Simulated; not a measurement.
# Bi: stiffness from a series of strains

```yaml
crystal:
  lattice:
    - [3.33628, -3.05540, 0.00000]
    - [3.33628, 3.05540, 0.00000]
    - [-1.15098, 0.00000, 3.09291]
  atoms:
    - { symbol: Bi, position: [0.25180, 0.25180, 0.14900] }
    - { symbol: Bi, position: [0.74820, 0.74820, 0.85100] }
```

Atom numbers follow the list: Bi1, Bi2.

The structure is an experimental refinement, used without relaxation.

No spin–orbit coupling, which matters for the heavy atoms here.

These are results of an electronic-structure code, DFT, PBE, all-electron LAPW, scalar-relativistic, not measurements.

Sampling and basis: a Γ-centred 8×8×11 k mesh, Fermi–Dirac smearing of 0.05 eV, basis error target 0.25 meV/atom, no spin polarisation.

The strain is applied along the Cartesian axes of the cell as listed (the other components stay zero). Fractional coordinates are held (clamped ions).

σ is the change of stress from the unstrained cell, whose pressure is 4.09 GPa (positive in compression); in σ tension is positive, so slopes are stress–strain coefficients at that pressure. In a metal the k mesh adds noise.

Only quantities that a quadratic follows smoothly over the whole series are listed; rougher ones are left out.

| εxx = εyy | σzz (GPa) | σxx (GPa) |
| --- | --- | --- |
| -0.0300 | -3.25 | -5.24 |
| -0.0200 | -2.10 | -3.34 |
| 0.0000 | 0.00 | 0.00 |
| 0.0100 | 0.92 | 1.42 |
| 0.0200 | 1.84 | 2.66 |
| 0.0300 | 2.70 | 3.76 |

Problem. Fit the series and read off the stiffness at zero strain.

Solution. Least-squares fits y = p0 + p1 x + p2 x² to the rows give σzz (GPa): p1 = 98.9, p2 = -290; σxx (GPa): p1 = 150, p2 = -820. So C13 + C23 = 99 GPa and C11 + C12 = 150 GPa, for these axes.

Problem. One run, at εxx = εyy = -0.0100, is withheld. Predict its row.

Solution. The fits give -1.04, -1.59; the run gave -0.99, -1.60.

Run times: 7 timed runs behind this (inputs of 2 atoms) needed 64 s to 2.5 min of wall time each (median 89 s), on one thread of Arm Neoverse V2 or Intel Xeon Platinum 8488C (Sapphire Rapids), where recorded. Launch command of the longest: `dft run input.yaml --threads 1 --pin off --max-ram 2048MiB --backend cpu --events-out ev --progress --plain --runs-dir out`. Some hosts were shared, so the times are rough. The program was a development build.
